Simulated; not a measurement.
Two states of MnFeAs

```
Fe As Mn
1.0
     3.77218    0.00000    0.00000
     0.00000    3.77218    0.00000
     0.00000    0.00000    6.04160
Fe As Mn
2 2 2
Direct
  0.00000 0.00000 0.00000
  0.50000 0.50000 0.00000
  0.00000 0.50000 0.74600
  0.50000 0.00000 0.25400
  0.00000 0.50000 0.32930
  0.50000 0.00000 0.67070
```

Level: HSE06; 420 eV; 5×5×3 Γ-centred mesh; fermi-dirac occupations (width 0.1 eV); the program, fixed geometry.

State A: Fe1 down, Fe2 down, Mn5 up, Mn6 up (collinear spin). State B: Fe1 up, Fe2 down, Mn5 up, Mn6 down (collinear spin).

Q: Compare the two self-consistent states.

A: State A is lower by 71.5 meV an atom at zero smearing; in free energy at this smearing B lies +73.0 meV an atom from A.

```json
{"state": "A", "free energy (meV/atom)": "0.0", "largest moment in a small sphere (μB)": "4.21", "net moment (μB/cell)": "3.71", "gap on mesh (eV)": "metal", "pressure (GPa)": "11.4", "largest force (eV/Å)": "0.95"}
{"state": "B", "free energy (meV/atom)": "73.0", "largest moment in a small sphere (μB)": "4.09", "net moment (μB/cell)": "0.00", "gap on mesh (eV)": "metal", "pressure (GPa)": "11.0", "largest force (eV/Å)": "0.30"}
```

Origin: a database entry at a rescaled volume. Caveats: the k mesh is coarse if the cell is a metal; atoms or cell far from equilibrium; the exchange threshold is loose for a stress; the SCF threshold is loose for a stress.

Of two timed runs behind this (inputs of 6 atoms), the shorter took 3.8 min of wall time and the longer 7.6 min, on 2 threads (processor not recorded). The program was a development build.
